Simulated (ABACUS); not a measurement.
# Ge: equation of state with HLE16

Crystal: Ge.

```xyz
2
Lattice="0.0000 2.8289 2.8289 2.8289 0.0000 2.8289 2.8289 2.8289 0.0000" Properties=species:S:1:pos:R:3 pbc="T T T"
Ge    4.2434    4.2434    4.2434
Ge    2.8289    2.8289    2.8289
```

```json
{"Program": "ABACUS 3.10.1", "Task": "equation of state", "Functional": "HLE16", "Potentials or basis": "PseudoDojo NC SR 0.5 PBE stringent", "Cutoff": "1687 eV", "Density cutoff": "6748 eV", "Basis": "plane waves", "k mesh": "6 × 6 × 6", "Occupations": "fermi-dirac, width 0.05 eV", "Spin": "no spin polarisation"}
```

| Quantity | Value |
| --- | --- |
| Equilibrium volume | 20.31 Å³/atom (rough: see the caveat) |
| Bulk modulus | 105 GPa (rough) |

Energy against volume, from the lowest point:
```
volume (Å³/atom)  energy (meV/atom)
          21.281               0.00
          22.186              32.06
          23.092              77.26
          23.997             131.47
```

All runs of the series together: 36 s on 4 threads of AMD EPYC 9R45 96-Core Processor (Zen 5), with other jobs on the host.

Caveat: the potentials were made for a functional far from this one; the minimum lies near or beyond the end of the volumes run; the potentials were made for another functional, which shifts forces and pressure.
